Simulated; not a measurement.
Cell and atoms are relaxed with the symmetry kept. Start:

```xyz
6
Lattice="0.0000 3.9635 3.9635 3.9635 0.0000 3.9635 3.9635 3.9635 0.0000" Properties=species:S:1:pos:R:3 pbc="T T T"
Pb    0.0000    0.0000    0.0000
Pb    1.9817    1.9817    1.9817
Au    4.9544    4.9544    4.9544
Au    4.9544    2.9726    2.9726
Au    2.9726    2.9726    4.9544
Au    2.9726    4.9544    2.9726
```

Level of theory: DFT PBEsol, scalar-relativistic, plane waves, PAW.

Cutoff 420 eV; k points 8×8×8 on the computed 6-atom cell (Γ-centred); Gaussian smearing, width 0.01 eV; no spin polarisation.

Problem. What does it relax to?

Solution. The volume goes up by 0.26 Å³/atom to 21.01 Å³/atom, and the energy falls by 1.0 meV/atom. Final structure:
```xyz
6
Lattice="0.0000 3.9797 3.9797 3.9797 0.0000 3.9797 3.9797 3.9797 0.0000" Properties=species:S:1:pos:R:3 pbc="T T T"
Pb    0.0000    0.0000    0.0000
Pb    1.9899    1.9899    1.9899
Au    4.9747    4.9747    4.9747
Au    4.9747    2.9848    2.9848
Au    2.9848    2.9848    4.9747
Au    2.9848    4.9747    2.9848
```

Spin–orbit coupling is left out, which can shift energies with elements as heavy as these.

Cost: a run of the PBEsol cell relaxation behind this (6 atoms in its input) took 62 s (wall time) on one thread of Arm Neoverse V1, with a peak memory of 0.5 GiB. Launch command: `dft run input.yaml --threads 1 --pin off --max-ram 2560MiB --backend cpu --events-out ev --progress --plain --runs-dir out`. The host was shared with other jobs. The program was a development build.
